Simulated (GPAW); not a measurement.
# ZrAs (P6_3/mmc) in GPAW: reference runs

Aim: a first look at ZrAs with PBEsol, on the cell as given.

All numbers are computed with GPAW 26.7.0; they aren't measurements. Logs are shortened: lines on timing, memory, paths and dates and some standing lists are left out, and cuts for length are marked. The log counts tension as positive stress, the text compression.

### Step 1. Starting point

Symmetry: P6_3/mmc, No. 194, hexagonal system. The conventional cell has a = 3.804 Å, b = 3.804 Å, c = 12.867 Å, α = 90.00°, β = 90.00°, γ = 120.00°. Zr (site symmetry 3m) is surrounded by 6 As at 2.66 to 2.78 Å. As (site symmetry -6m2) is surrounded by 6 Zr at 2.78 Å. As (site symmetry -3m) is surrounded by 6 Zr at 2.66 Å.

### Step 2. Single point, PBEsol

run.py reads:

```python
from ase import Atoms
from ase.dft.bandgap import bandgap
from ase.io import write
from ase.units import GPa
from gpaw import GPAW, PW, setup_paths

setup_paths.insert(0, '.')

atoms = Atoms(['Zr', 'Zr', 'Zr', 'Zr', 'As', 'As', 'As', 'As'],
              cell=[[3.804, 0.0, 0.0],
                    [-1.902, 3.294360636, 0.0],
                    [0.0, 0.0, 12.867]],
              scaled_positions=[[0.6666666667, 0.3333333333, 0.883],
                                [0.3333333333, 0.6666666667, 0.383],
                                [0.6666666667, 0.3333333333, 0.617],
                                [0.3333333333, 0.6666666667, 0.117],
                                [0.3333333333, 0.6666666667, 0.75],
                                [0.6666666667, 0.3333333333, 0.25],
                                [0.0, 0.0, 0.5],
                                [0.0, 0.0, 0.0]],
              pbc=True)

calc = GPAW(mode=PW(600),
            xc='PBEsol',
            kpts={'size': (8, 8, 2), 'gamma': True},
            occupations={'name': 'fermi-dirac', 'width': 0.05},
            nbands=61,
            convergence={'density': 1e-05, 'energy': 1e-05},
            maxiter=150,
            txt='gpaw.txt')
atoms.calc = calc
energy = atoms.get_potential_energy()
forces = atoms.get_forces()
stress = atoms.get_stress()
calc.write('gs.gpw')
write('result.traj', atoms)
print(f'Energy: {energy:.6f} eV')
print('Forces (eV/A):')
print(forces.round(4))
print('Stress (GPa):', (stress / GPa).round(3))
print('Fermi level:', round(calc.get_fermi_level(), 4), 'eV')
print(f'Gap: {bandgap(calc)[0]:.4f} eV, direct: {bandgap(calc, direct=True)[0]:.4f} eV')
```

Potentials or basis: PAW data sets generated in the run's folder for this functional, pw.

Started as:

```
$ gpaw-setup -f PBEsol As Zr
$ OMP_NUM_THREADS=1 python run.py
```

gpaw.txt:

```text
__  _  _
 | _ |_)|_||  |
 |__||  | ||/\| - 26.7.0

Input parameters:
  mode=PW(ecut=600.0),
  convergence={'density': 1e-05, 'energy': 1e-05},
  kpts=MonkhorstPack(size=(8, 8, 2), gamma=True),
  maxiter=150,
  nbands=61,
  occupations=Occupations(name='fermi-dirac', width=0.05),
  xc=XC(name='PBEsol')

Diagonalizing LCAO Hamiltonian
Converting LCAO to pw mode

            Zr

        As

            Zr

       As
        Zr

            As
        Zr

       As

Atoms  # Å, Bohr magnetons
|   | symbol |         x |        y |         z |    initial magnetic moments |
|---|--------|-----------|----------|-----------|-----------------------------|
| 0 |     Zr |  1.902000 | 1.098120 | 11.361561 | ( 0.0000,  0.0000,  0.0000) |
| 1 |     Zr | -0.000000 | 2.196240 |  4.928061 | ( 0.0000,  0.0000,  0.0000) |
| 2 |     Zr |  1.902000 | 1.098120 |  7.938939 | ( 0.0000,  0.0000,  0.0000) |
| 3 |     Zr | -0.000000 | 2.196240 |  1.505439 | ( 0.0000,  0.0000,  0.0000) |
| 4 |     As | -0.000000 | 2.196240 |  9.650250 | ( 0.0000,  0.0000,  0.0000) |
| 5 |     As |  1.902000 | 1.098120 |  3.216750 | ( 0.0000,  0.0000,  0.0000) |
| 6 |     As |  0.000000 | 0.000000 |  6.433500 | ( 0.0000,  0.0000,  0.0000) |
| 7 |     As |  0.000000 | 0.000000 |  0.000000 | ( 0.0000,  0.0000,  0.0000) |

Unit cell  # Å
| periodic |         x |        y |         z |   lengths |     angles |
|----------|-----------|----------|-----------|-----------|------------|
|      yes |  3.804000 | 0.000000 |  0.000000 |  3.804000 |  90.000000 |
|      yes | -1.902000 | 3.294361 |  0.000000 |  3.804000 |  90.000000 |
|      yes |  0.000000 | 0.000000 | 12.867000 | 12.867000 | 120.000000 |

Number of symmetries: 12
Symmetry operations  # r_c * U_cc + t_c -> r_c
|    | kind |            matrix            |
|----|------|------------------------------|
|  0 |  σ   |  1, 1, 0,  0,-1, 0,  0, 0, 1 |
|  1 |  S6  |  1, 1, 0, -1, 0, 0,  0, 0,-1 |
|  2 |  E   |  1, 0, 0,  0, 1, 0,  0, 0, 1 |
|  3 |  C2  |  1, 0, 0, -1,-1, 0,  0, 0,-1 |
|  4 |  C2  |  0, 1, 0,  1, 0, 0,  0, 0,-1 |
|  5 |  C3  |  0, 1, 0, -1,-1, 0,  0, 0, 1 |
|  6 |  S6  |  0,-1, 0,  1, 1, 0,  0, 0,-1 |
|  7 |  σ   |  0,-1, 0, -1, 0, 0,  0, 0, 1 |
|  8 |  σ   | -1, 0, 0,  1, 1, 0,  0, 0, 1 |
|  9 |  i   | -1, 0, 0,  0,-1, 0,  0, 0,-1 |
| 10 |  C3  | -1,-1, 0,  1, 0, 0,  0, 0, 1 |
| 11 |  C2  | -1,-1, 0,  0, 1, 0,  0, 0,-1 |

BZ-sampling:
  Number of BZ points: 128
  Number of IBZ points: 20

  Monkhorst-Pack size: [8, 8, 2]
  Monkhorst-Pack shift: [0.0625, 0.0625, 0.25]

K-points  # in reciprocal-cell coordinates
|     |                                coordinates |     weight |
|-----|--------------------------------------------|------------|
|   0 | (  0.00000000,   0.00000000,   0.00000000) | 0.00781250 |
|   1 | (  0.00000000,   0.00000000,   0.50000000) | 0.00781250 |
|   2 | (  0.12500000,   0.00000000,   0.00000000) | 0.04687500 |
|   3 | (  0.12500000,   0.00000000,   0.50000000) | 0.04687500 |
|   4 | (  0.25000000,  -0.12500000,   0.00000000) | 0.04687500 |
|   5 | (  0.25000000,  -0.12500000,   0.50000000) | 0.04687500 |
|   6 | (  0.25000000,   0.00000000,   0.00000000) | 0.04687500 |
|   7 | (  0.25000000,   0.00000000,   0.50000000) | 0.04687500 |
|   8 | (  0.37500000,  -0.12500000,   0.00000000) | 0.09375000 |
|   9 | (  0.37500000,  -0.12500000,   0.50000000) | 0.09375000 |
| ... |                                            |            |
|  19 | (  0.50000000,   0.50000000,   0.50000000) | 0.02343750 |

Plane wave coefficients: 5413
Cutoff: 600.0 eV

Spin-components: 1 (collinear spins)
Bands:           61
Projectors:      44
Spin-degeneracy: 2
Datatype:        complex128

Parallelization:
  kpt:    1
  domain: 1
  band:   1

Density:
  Valence electrons: 68.0
  Components: 1
  Grid points: [24 24 75]
  Charge: 0.0  # |e|

Potential:
  Grid points: [24 24 75]

species:
  Zr:
    name:    Zirconium
    Z:       40.0
    valence: 12
    core:    28
    charge:  0.0  # [|e|]
    compensation charges:
      type: gauss
      rc: 0.40  # [Å]
      lmax: 2
    cutoffs:
      filter: 2.39  # [Å]
      core: 1.59  # [Å]
    projectors
    | kind |    occ | energy [eV] | rcut [Å] |
    |------|--------|-------------|----------|
    |   4s |  2.000 |     -54.429 |    1.323 |
    |   5s |  2.000 |      -4.463 |    1.323 |
    |   4p |  6.000 |     -32.434 |    1.334 |
    |   5p |  0.000 |      -1.454 |    1.334 |
    |   4d |  2.000 |      -3.613 |    1.244 |
    |    d |        |      23.598 |    1.244 |

    Using partial waves for Zr as LCAO basis

  As:
    name:    Arsenic
    Z:       33.0
    valence: 5
    core:    28
    charge:  0.0  # [|e|]
    compensation charges:
      type: gauss
      rc: 0.33  # [Å]
      lmax: 2
    cutoffs:
      filter: 1.87  # [Å]
      core: 2.96  # [Å]
    projectors
    | kind |    occ | energy [eV] | rcut [Å] |
    |------|--------|-------------|----------|
    |   4s |  2.000 |     -14.495 |    1.058 |
    |   4p |  3.000 |      -5.197 |    1.058 |
    |    s |        |      12.716 |    1.058 |
    |    p |        |      22.014 |    1.058 |
    |    d |        |       0.000 |    1.058 |

    Using partial waves for As as LCAO basis

Reference energy: -637189.175839  # eV

eigensolver:
  PPCG
  Converge bands: occupied
  niter=2

density mixing:
  MSR1-Mixer
  Pratt-step length: 0.05
  Maximum mixing coefficient: 0.75
  Old densities: 10
  SVD Regularization: 0.005
  Good broyden scale: 1.0
  Trust region scale: 1.0
  Backstep threshold: 4.0
  History deletion threshold: 6.0
  Fourier metric: weight=20.0, sigma=0.015

occupation numbers:
  Fermi-Dirac:
    width: 0.0500  # eV

poisson solver:
  ecut: 4800.0  # eV

xc functional:
  name: PBEsol with 2 nearest neighbor stencil

convergence criteria:
[... 6 lines left out ...]
|iter     | |      energy | eigst |  dens |
|---------|-|-------------|-------|-------|
|iter:   1| |  -62.628617 | +0.42 |       |
|iter:   2| |  -62.530773 | -1.15 | -1.22 |
|iter:   3| |  -62.073207 | -1.32 | -1.26 |
|iter:   4| |  -62.127747 | -2.06 | -1.68 |
|iter:   5| |  -62.734266 | -2.13 | -1.74 |
|iter:   6| |  -61.987598 | -2.41 | -1.45 |
|iter:   7| |  -61.988559 | -3.94 | -2.20 |
|iter:   8| |  -61.988618 | -4.78 | -2.89 |
|iter:   9| |  -61.988610c| -5.76 | -3.52 |
|iter:  10| |  -61.988609c| -7.02 | -4.14 |
|iter:  11| |  -61.988608c| -7.87c| -4.54 |
|iter:  12| |  -61.988608c| -8.68c| -5.17c|

Converged in 12 steps
Energy contributions relative to reference atoms: (reference = -637189.175839)

Energy contributions:
  Kinetic:          66.578783
  Coulomb:         -67.134614
  Zero:              1.333207
  External:          0.000000
  Xc:              -62.749502
  Entropy:          -0.032964
  Spinorbit:         0.000000
  ----------------------------
  Free energy:     -62.005091
  Extrapolated:    -61.988608

dipole moment: (-12.586281, -21.800079, -42.573024)  # |e|*Ang

Fermi level: 9.443
Eigenvalues  # (at kpt = [0.000, 0.000, 0.000])
| band index |      eig [eV] | occ [0-2] |
|------------|---------------|-----------|
|          0 |       -39.906 |     2.000 |
|        ... |               |           |
|         27 |         7.379 |     2.000 |
|         28 |         7.379 |     2.000 |
|         29 |         8.305 |     2.000 |
|         30 |         9.119 |     1.997 |
|         31 |         9.158 |     1.993 |
|         32 |         9.158 |     1.993 |
[... 8 lines left out ...]
|         41 |        10.359 |     0.000 |
|         42 |        10.491 |     0.000 |
|        ... |               |           |
|         60 |        18.245 |     0.000 |

No gap
No difference between direct/indirect transitions

Forces  # eV/Ang
|        x |        y |        z |
|----------|----------|----------|
|  0.00000 |  0.00000 |  0.22173 |  # Zr   0
| -0.00000 | -0.00000 |  0.22178 |  # Zr   1
|  0.00000 |  0.00000 | -0.22178 |  # Zr   2
| -0.00000 | -0.00000 | -0.22173 |  # Zr   3
| -0.00000 |  0.00000 |  0.00003 |  # As   4
| -0.00000 |  0.00000 | -0.00003 |  # As   5
|  0.00000 |  0.00000 |  0.00000 |  # As   6
| -0.00000 |  0.00000 |  0.00000 |  # As   7

Stress tensor  # eV/Ang^3
|         x |         y |         z |
|-----------|-----------|-----------|
|  0.013456 |  0.000000 |  0.000000 |
| -0.000000 |  0.013456 | -0.000000 |
|  0.000000 | -0.000000 |  0.010899 |

# Writing to gs.gpw (mode='')
```

It took 2.5 min on 1 thread of Arm Neoverse V2, shared host; peak memory 0.35 GiB.

Results:

```yaml
Free_energy: -62.0051 eV
Pressure: -2.0 GPa
Largest_force: 0.222 eV/Å
Band_gap_on_the_k_mesh: none (metal or under the smearing width)
```

Forces in eV/Å, atoms in the order of the input:
```
Zr   0.000  0.000  0.222
Zr   0.000  0.000  0.222
Zr   0.000  0.000 -0.222
Zr   0.000  0.000 -0.222
As   0.000  0.000  0.000
As   0.000  0.000  0.000
As   0.000  0.000  0.000
As   0.000  0.000  0.000
```

Levels at points of the mesh, in eV from the Fermi level:
| k point | band 31 | band 32 | band 33 | band 34 | band 35 | band 36 | band 37 | band 38 |
| --- | --- | --- | --- | --- | --- | --- | --- | --- |
| (0.00, 0.00, 0.00) | -0.32 | -0.28 | -0.28 | -0.17 | -0.17 | 0.11 | 0.11 | 0.73 |
| (0.00, 0.00, 0.50) | -1.31 | -1.31 | -0.09 | -0.09 | -0.09 | -0.09 | 0.16 | 0.16 |
| (0.50, 0.50, 0.00) | -2.37 | -2.15 | -1.41 | -1.09 | 0.25 | 1.47 | 1.79 | 1.99 |
| (0.50, 0.50, 0.50) | -1.86 | -1.86 | -1.64 | -1.64 | 0.98 | 0.98 | 1.97 | 1.97 |
